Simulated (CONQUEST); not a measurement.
ZnCdS2 under changes of volume

One of the cells (23.093 Å³/atom); the others are scaled copies at fixed shape and fractional positions:

```
Cd Zn S
1.0
     4.01080    0.00000    0.00000
     0.00000    6.63060    0.00000
     0.00000    0.00000    6.94691
Cd Zn S
2 2 4
Direct
  0.00000 0.50562 0.66667
  0.50000 0.50562 0.16667
  0.00000 0.99976 0.00000
  0.50000 0.99976 0.50000
  0.00000 0.35460 0.00000
  0.50000 0.35460 0.50000
  0.00000 0.89201 0.66667
  0.50000 0.89201 0.16667
```

The cell comes from a database or a generator and needn't be the stable form of this composition.

```yaml
Program: CONQUEST 1.3
Functional: PBEsol
Potentials_or_basis: PseudoDojo NC PBEsol, DZP, grid of 40 × 64 × 72 points
k_mesh: 7 × 4 × 4
Occupations: fermi-dirac, width 0.05 eV
Spin: no spin polarisation
```

| volume (Å³/atom) | energy over the lowest point (meV/atom) | pressure (GPa) | gap on the mesh (eV) |
| --- | --- | --- | --- |
| 21.708 | 3.91 | 2.1 | 1.55 |
| 22.170 | 0.00 | 0.7 | 1.48 |
| 22.631 | 0.12 | -0.7 | 1.40 |
| 23.093 | 3.96 | -1.9 | 1.33 |
| 23.555 | 11.13 | -3.0 | 1.26 |
| 24.017 | 21.31 | -4.0 | 1.19 |
| 24.479 | ? | ? | ? |

Problem. What does the run at 24.479 Å³/atom give?

Solution. Energy over the lowest point 34.11 meV/atom; pressure -4.8 GPa; gap on the mesh 1.13 eV.

Worked out: A Birch-Murnaghan fit of order 3 (a polynomial in V^(-2/3)) to the other rows has its minimum at 22.38 Å³/atom with B0 = V·E''(V) = 65 GPa and B' = 3.8 at fixed shape and positions, which overstates the stiffness. It gives 34.24 meV/atom at 24.479 Å³/atom, against the run's 34.11, and -dE/dV = -4.9 GPa, against -4.8. A straight line through the other rows of the gap, of slope -3.58 eV per unit of ln V, extrapolates to 1.12 eV, against the run's 1.13.

Energies are extrapolated to zero smearing.

Caveats: the real-space grid is too coarse here: the forces don't sum to zero and aren't listed, and the energy moves when atoms move against the grid; an odd mesh through Γ misses points on the zone boundary, where band edges often lie; the basis of atomic orbitals isn't converged, which shifts pressures, moduli and gaps. Spin-orbit coupling on Cd is left out.

Run times: 7 timed runs behind this (PBEsol equation of state) took 75 to 83 s of wall time each (median 78 s), on one thread of Intel Xeon 6975P-C (Granite Rapids). Launch command: `OMP_NUM_THREADS=1 Conquest`. The hosts were shared with other jobs, which can slow a run.
